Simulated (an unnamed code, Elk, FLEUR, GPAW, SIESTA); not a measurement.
SiRu: 5 runs at one level of theory

```
CELL_PARAMETERS angstrom
2.91612 0.00000 0.00000
0.00000 2.91612 0.00000
0.00000 0.00000 2.91612
ATOMIC_POSITIONS crystal
Ru 0.00000 0.00000 0.00000
Si 0.50000 0.50000 0.50000
```

The cell comes from a database or a generator and needn't be the stable form of this composition.

Alike in all runs: task equation of state; functional LDA; k mesh 9 × 9 × 9; occupations fermi-dirac, width 0.05 eV; no spin polarisation; no spin-orbit coupling. LDA stands for any of its common fits.

| program and potentials | plane-wave cutoff (eV) | notes | equilibrium volume (Å³/atom) | bulk modulus (GPa) |
| --- | --- | --- | --- | --- |
| GPAW, the program's PAW data sets (release 1.2.1) made for this functional | 600 | - | ? | ? |
| FLEUR, all-electron, FLAPW | - | - | 12.12 | 291.2 |
| unnamed code, all-electron LAPW, scalar-relativistic | - | - | 12.13 | 290.7 |
| Elk, all-electron APW+lo, large basis | - | - | 12.13 | 290.3 |
| SIESTA, files PseudoDojo sr-lda-0.4.1-standard, DZP (energy shift 0.003 Ry; two zetas on semicore shells) | - | atomic basis | 12.25 | 281.9 |

**Question.** Estimate from the other rows what the run with GPAW, the program's PAW data sets (release 1.2.1) made for this functional gave.

**Answer.** Equilibrium volume 12.17 Å³/atom; bulk modulus 288.6 GPa. The other rows, which needn't bracket it: equilibrium volume 12.12 to 12.25; bulk modulus 281.9 to 291.2.

Wall times with 2 atoms in the input: LDA equation of state in the unnamed code, 2.1 min on one thread. Time covers all that its run computed. The hosts were shared with other jobs. The unnamed code was a development build.
